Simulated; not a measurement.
# CsBrF6: properties at the relaxed cell

One table from this session's results is given with a row withheld; the runs are named, their logs left out.

Method: DFT r2SCAN, scalar-relativistic, plane waves, PAW.

1 further run of the same task is left out (set aside as unsound or not needed). Runs told in other sessions of the task aren't counted.

## The system as given

Symmetry: R-3, No. 148, trigonal system. The conventional cell has a = 7.888 Å, b = 7.888 Å, c = 8.007 Å, α = 90.00°, β = 90.00°, γ = 120.00°. Cs (site symmetry -3) has 12 F at 3.13 to 3.28 Å in its first shell of neighbours. Around Br (site symmetry -3) lie 6 F at 1.88 Å. F (site symmetry 1) is surrounded by 1 Br at 1.88 Å.

Structure file:

```
CELL_PARAMETERS angstrom
3.94406 2.27710 2.66913
-3.94406 2.27710 2.66913
0.00000 -4.55421 2.66913
ATOMIC_POSITIONS crystal
Cs 0.50000 0.50000 0.50000
Br 0.00000 0.00000 0.00000
F 0.07633 0.80964 0.70087
F 0.70087 0.07633 0.80964
F 0.80964 0.70087 0.07633
F 0.92367 0.19036 0.29913
F 0.29913 0.92367 0.19036
F 0.19036 0.29913 0.92367
```

It is the result of an earlier relaxation at this level (volume 17.98 Å³/atom; gap on the mesh: 4.33 eV).

Set-up of the first run:

input.yaml reads:

```yaml
crystal:
  lattice:
    - [3.9042183693, 2.2541015265, 2.6421682533]
    - [-3.9042183693, 2.2541015265, 2.6421682533]
    - [0.0, -4.508203053, 2.6421682533]
  atoms:
    - { symbol: Cs, position: [0.5, 0.5, 0.5] }
    - { symbol: Br, position: [0.0, 0.0, 0.0] }
    - { symbol: F, position: [0.0763271647, 0.8096423916, 0.700865308] }
    - { symbol: F, position: [0.700865308, 0.0763271647, 0.8096423916] }
    - { symbol: F, position: [0.8096423916, 0.700865308, 0.0763271647] }
    - { symbol: F, position: [0.9236728353, 0.1903576084, 0.299134692] }
    - { symbol: F, position: [0.299134692, 0.9236728353, 0.1903576084] }
    - { symbol: F, position: [0.1903576084, 0.299134692, 0.9236728353] }
basis:
  ecutwfc: 500
kpoints:
  mp_grid: { grid: [6, 6, 6] }
hamiltonian:
  xc: r2scan
scf:
  occupations: { method: gaussian, width: 0.02 }
output:
  forces: true
  stress: true
  eigenvalues: true
relax:
  adjacent_minimum: "off"
  f_tol: 0.01
  max_steps: 30
  cell: { stress_tol: 0.1, fix: [volume] }
```

On the command line:

```bash
$ dft run input.yaml --threads 2 --pin off --max-ram 5120MiB --backend cpu --events-out ev --progress --plain --runs-dir out
```

Among the steps run: The cell scaled to 0.97 of its volume; The cell scaled to 1.03 of its volume; The cell scaled to 0.94 of its volume; The cell scaled to 1.06 of its volume; Volume × 0.91; The cell scaled to 1.10 of its volume; Volume × 0.88.

One of the session's tables, all rows but one given; the rest of the session is left out.

It belongs to the step «Fit of the equation of state». 

| volume (Å³/atom) | energy above the lowest point (meV/atom) | pressure (GPa) | gap on the mesh (eV) |
| --- | --- | --- | --- |
| 15.821 | 15.7 | 2.83 | 4.28 |
| 16.361 | ? | ? | ? |
| 16.900 | 3.1 | 1.04 | 4.31 |
| 17.439 | 0.7 | 0.44 | 4.32 |
| 17.979 | 0.0 | -0.02 | 4.33 |
| 18.518 | 0.7 | -0.40 | 4.34 |
| 19.057 | 2.6 | -0.67 | 4.35 |
| 19.777 | 6.0 | -0.90 | 4.36 |

Q: Estimate the row for volume (Å³/atom) = 16.361 from the others.

Worked estimate for «energy above the lowest point (meV/atom)». A straight line through the neighbours (15.821, 15.7) and (16.900, 3.1) gives 15.7 + (3.1 − 15.7) × (16.361 − 15.821) / (16.900 − 15.821) = 9.4; a parabola fitted to 3 rows on both sides gives 8.1.

The run gave: energy above the lowest point (meV/atom): 7.9; pressure (GPa): 1.85; gap on the mesh (eV): 4.30. In «energy above the lowest point (meV/atom)» the line misses by +1.5 and the parabola by +0.2.

Wall-clock times with 8 atoms in the input, where recorded: r2SCAN cell relaxation, 73 s; r2SCAN fixed-volume relaxation (7 runs), 58 s to 2.2 min each. They ran on 2 threads of Arm Neoverse V1. This isn't a like-for-like benchmark. The hosts were shared, so the times are rough. The program was a development build.
